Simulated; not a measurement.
Input and command of a calculation (plane waves; scalar-relativistic PAW potentials unless the input names others):

```yaml
crystal:
  lattice:
    - [2.5948427099, 1.3857731518, 4.6721811297]
    - [-2.5948427099, 1.3857731518, 4.6721811297]
    - [0.0, -2.7715463036, 4.6721811297]
  atoms:
    - { symbol: Li, position: [0.2816289705, 0.2816289705, 0.2816289705] }
    - { symbol: Li, position: [0.7816289705, 0.7816289705, 0.7816289705] }
    - { symbol: Nb, position: [0.0004207091, 0.0004207091, 0.0004207091] }
    - { symbol: Nb, position: [0.5004207091, 0.5004207091, 0.5004207091] }
    - { symbol: O, position: [0.1105883052, 0.357966267, 0.7210657481] }
    - { symbol: O, position: [0.7210657481, 0.1105883052, 0.357966267] }
    - { symbol: O, position: [0.357966267, 0.7210657481, 0.1105883052] }
    - { symbol: O, position: [0.2210657481, 0.857966267, 0.6105883052] }
    - { symbol: O, position: [0.857966267, 0.6105883052, 0.2210657481] }
    - { symbol: O, position: [0.6105883052, 0.2210657481, 0.857966267] }
basis:
  ecutwfc: 420
kpoints:
  mp_grid: { grid: [8, 8, 8] }
hamiltonian:
  xc: pbe
scf:
  occupations: { method: gaussian, width: 0.05 }
  eigensolver: { kind: davidson }
output:
  forces: true
  eigenvalues: true
  stress: true
```

```bash
dft run input.yaml --threads 2 --pin off --max-ram 5120MiB --backend cpu --events-out ev --progress --plain --runs-dir out
```

Abridged log:
```
Basis set: ecut = 420 eV, 1973 PW (Γ), exchange–correlation on 80×80×80 points (8 copies of the dense FFT grid, shifted against one another)
Bands: 44, of which v1, the nominal top of the filled ones, is band 34 counted from 1 (33 counted from 0)
Symmetry: 2 space group operations
k-points: 150 of 512 (time reversal used)
SCF iter   1: F=—  HF=-12928.670535 eV  |F-HF|=—  |Δ(HF+E_count)|=         —  Δρ=2.28e-3  dr2=2.63e-3  ethr=1.77e-3  ⟨swp⟩=6.5  Hψ=29912  notcnv=0
SCF iter   2: F=—  HF=-12928.672482 eV  |F-HF|=—  |Δ(HF+E_count)|=   1.95e-3  Δρ=1.20e-3  dr2=5.88e-4  ethr=3.87e-6  ⟨swp⟩=4.5  Hψ=17898  notcnv=0  defer=132
SCF iter   3: F=—  HF=-12928.673068 eV  |F-HF|=—  |Δ(HF+E_count)|=   5.86e-4  Δρ=4.95e-4  dr2=1.85e-4  ethr=8.64e-7  ⟨swp⟩=3.0  Hψ=13888  notcnv=0
automatic band count: iteration 3 solves 40 bands in place of 44: the levels show a gap, and the empty bands left out lie too high to hold charge; the band table lists the bands solved (type scf.n_extra_bands for more)
SCF iter   4: F=—  HF=-12928.673154 eV  |F-HF|=—  |Δ(HF+E_count)|=   8.57e-5  Δρ=1.06e-4  dr2=1.18e-5  ethr=1.75e-8  ⟨swp⟩=2.3  Hψ=24398  notcnv=0
SCF iter   5: F=—  HF=-12928.673153 eV  |F-HF|=—  |Δ(HF+E_count)|=   7.86e-7  Δρ=4.82e-5  dr2=2.45e-6  ethr=1.73e-8  ⟨swp⟩=3.0  Hψ=13661  notcnv=0
SCF iter   6: F=—  HF=-12928.673154 eV  |F-HF|=—  |Δ(HF+E_count)|=   9.50e-7  Δρ=2.91e-5  dr2=7.86e-7  ethr=3.60e-9  ⟨swp⟩=3.2  Hψ=14439  notcnv=0
SCF iter   7: F=-12928.673154 eV  HF=-12928.673154 eV  |F-HF|=5.18e-8  |Δ(HF+E_count)|=   2.39e-8  Δρ=6.98e-6  dr2=4.87e-8  ethr=1.16e-9  ⟨swp⟩=3.2  Hψ=13357  notcnv=0
SCF 1 converged in 7 iterations: F = -12928.673154 eV  dr2 = 4.87e-8
  Residual-converged pass: ⟨swp⟩=3.1  Hψ=15925  notcnv=0  max |occ|·‖R‖ = 6.7e-6 eV (tolerance 6.7e-6 eV) dr2=5.10e-8  dr2_onsite=9.01e-10  max |Δocc| = 0.0e0
SCF converged after 7 iterations
Free energy (F): -12928.673154 eV
Harris-Foulkes:  -12928.673154 eV  (|F-HF|=5.18e-8)
Internal energy: -12928.673154 eV  (E = F + TS)
E sigma→0 (E₀):  -12928.673154 eV
Fermi energy:    9.907462 eV
--- Forces (eV/Å), atoms counted from 1 ---
  atom   1  Li    -0.03772330     0.18096960     0.05960228
  atom   2  Li     0.03772330     0.18096960     0.05960228
  atom   3  Nb     1.49694907    -0.67686518    -1.16454496
  atom   4  Nb    -1.49694907    -0.67686518    -1.16454496
  atom   5  O     -1.16513043     1.46161103     0.53892151
  atom   6  O     -0.74214623    -1.45839429     0.65990970
  atom   7  O      0.33934853     0.49266668    -0.09384221
  atom   8  O     -0.33934853     0.49266668    -0.09384221
  atom   9  O      1.16513043     1.46161103     0.53892151
  atom  10  O      0.74214623    -1.45839429     0.65990970
--- Stress (GPa, compression-positive) ---
       12.025330       0.000000       0.000000
        0.000000      33.932012       3.156469
        0.000000       3.156468      13.556631
  P = ⅓ Tr σ = 19.8380 GPa (198.380 kbar)
```

Apart from outputs and empty bands, the input differs from a reference run on usual settings in scf.eigensolver.kind: not typed → "davidson"; kpoints.mp_grid.grid: [6, 6, 6] → [8, 8, 8]. The reference, at the same geometry (not necessarily relaxed), gave pressure 19.84 GPa, largest force 2.014 eV/Å, gap on the mesh 3.80 eV. This run converged in 7 SCF iterations (reference: 7) with an energy at zero smearing within 0.01 meV/atom of the reference's, pressure 19.84 GPa, largest force 2.014 eV/Å, gap on the mesh 3.78 eV.

It took 100 s on 2 threads of Intel(R) Xeon(R) Processor @ 2.50GHz (Skylake/Cascade Lake), with other jobs on the host, peak memory 0.63 GiB.